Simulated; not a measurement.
The system is CuO.

```
CELL_PARAMETERS angstrom
2.87950 0.00000 0.00000
0.03907 2.87928 0.00000
0.01750 0.01724 5.17634
ATOMIC_POSITIONS crystal
Cu 0.00000 0.50000 0.00000
Cu 0.50000 0.00000 0.50000
O 0.99842 0.00167 0.74989
O 0.00158 0.99833 0.25011
```

The cell comes from a database or a generator and needn't be the stable form of this composition.

Base run:

* Program: an electronic-structure code
* Functional: LDA
* Potentials or basis: built-in PAW
* Cutoff: 420 eV
* Density cutoff: 1680 eV
* k mesh: 9 × 9 × 5
* Occupations: fermi-dirac, width 0.05 eV
* Spin: no spin polarisation

Its results: band gap on the k mesh none (metal or under the smearing width); pressure -8.5 GPa; largest force 0.015 eV/Å.

Task: The run is repeated on the same cell with these changes: hubbard terms from none to Cu d U = 4.5 eV; hubbard projectors from none to ortho-atomic (the default). What comes out?

Result: Band gap on the k mesh none (metal or under the smearing width); pressure -6.1 GPa; largest force 0.012 eV/Å.

Caveats: the run has no spin polarisation; the PAW data sets come from PBE, with cores solved anew for the run's functional, which leaves a small shift of forces and pressure; semilocal functionals often make such compounds metallic where correlation or magnetic order opens a gap, which also shifts bond lengths (some runs); U without spin polarisation on a metal has little footing (some runs).

Not every run made on this cell is shown here.

Wall-clock times with 4 atoms in the input: LDA band structure, 11 s; LDA+U band structure, 14 s. They ran on 2 threads of Arm Neoverse V2. Launch command: `dft run input.yaml --threads 2 --pin off --max-ram 5632MiB --backend cpu --events-out ev --progress --plain --runs-dir out`. The times give a sense of scale, and aren't a controlled comparison. The hosts were shared, and the program was a development build.
